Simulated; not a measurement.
# FeNi (P4/mmm): the held moment from field and pressure

```
Fe Ni
1.0
     2.53300    0.00000    0.00000
     0.00000    2.53300    0.00000
     0.00000    0.00000    3.58200
Fe Ni
1 1
Direct
  0.00000 0.00000 0.00000
  0.50000 0.50000 0.50000
```

The source of the geometry is a structure as deposited in COD; atoms and cell stay fixed.

Settings: LDA, 15×15×11 k mesh, Fermi–Dirac smearing of 0.08 eV. PAW means the program on its default frozen-core files. Site moments are integrated in spheres about the atoms. Start moments (μB): Fe1 3, Ni2 1.5.

The free run ends with 3.23 μB per cell. Further runs hold the cell's moment M by two Fermi levels; B is half their difference over μB, positive where the field raises M. Some of them:

```
M (μB/cell)  B (T)  ΔF over the free run (meV/cell)  pressure (GPa)
       1.62  -3279                            279.6           -27.6
       2.75  -2983                             51.2           -22.7
       3.88   9162                            169.2           -13.3
```

Question: Another run of the series gave B (T) = -2267, ΔF over the free run (meV/cell) = 411.4, pressure (GPa) = -30.3. Which moment was held?
A. 3.56
B. 0.81
C. 4.37
D. 2.26

Answer: B. M (μB/cell) = 0.81.

Question: Another run of the series gave B (T) = 4501, ΔF over the free run (meV/cell) = 42.6, pressure (GPa) = -16.6. Which moment was held?
A. 2.26
B. 3.56
C. 0.81
D. 4.37

Answer: B. M (μB/cell) = 3.56.

The whole series:

```csv
M (μB/cell),B (T),ΔF over the free run (meV/cell),pressure (GPa)
0.81,-2267,411.4,-30.3
1.62,-3279,279.6,-27.6
2.26,-3660,149.0,-25.1
2.75,-2983,51.2,-22.7
3.56,4501,42.6,-16.6
3.88,9162,169.2,-13.3
4.37,17009,545.5,-7.2
```

The PAW files were made with PBE; the program remakes their cores once for the run's functional and then keeps them frozen. This cell lies far from its zero-pressure volume, so the numbers describe the cell as given rather than the relaxed compound. The runs typed with the search for lower states off end where their start leads. None of this fixes the real material's magnetic order: only patterns that fit the cell were computed, at zero temperature, with a functional that can overstate moments.

Cost: 8 timed runs behind this (inputs of 2 atoms) took 16 to 26 s of wall time each (median 23 s), on one thread of Arm Neoverse V1. Launch command: `dft run input.yaml --threads 1 --pin off --max-ram 3072MiB --backend cpu --events-out ev --progress --plain --runs-dir out`. The hosts were shared, and the program was a development build.
